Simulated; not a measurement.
## Al: the effect of functional

Al:

```
Al
1.0
     2.77444    0.00000    0.00000
    -1.38722    2.40274    0.00000
     0.00000    0.00000    4.80107
Al
2
Direct
  0.33333 0.66667 0.25000
  0.66667 0.33333 0.75000
```

This isn't the form of Al at room conditions, which is fcc.

The cell isn't the ideal one: volume scaled by 0.96.

Alike in all runs:

```yaml
Program: an electronic-structure code
Task: single point
Potentials_or_basis: all-electron LAPW, scalar-relativistic
Basis_error_allowed: 0.001 eV/atom
k_mesh: 11 × 11 × 6
Occupations: fermi-dirac, width 0.05 eV
Spin: no spin polarisation
```

| functional | cutoff | pressure (GPa) |
| --- | --- | --- |
| LDA | 145 eV (chosen from the basis error) | 0.0 |
| PBEsol | 144 eV (chosen from the basis error) | 2.0 |
| r2SCAN | 144 eV (chosen from the basis error) | ? |

What does the run with functional r2SCAN give?

Pressure 0.7 GPa.

Wall time of the runs with 2 atoms in the input: PBEsol single point, 3.3 s; LDA single point, 3.5 s; r2SCAN single point, 4.8 s. They ran on one thread of Intel Xeon at 2.7 GHz. This isn't a like-for-like benchmark. The hosts were shared with other jobs. The program was a development build.
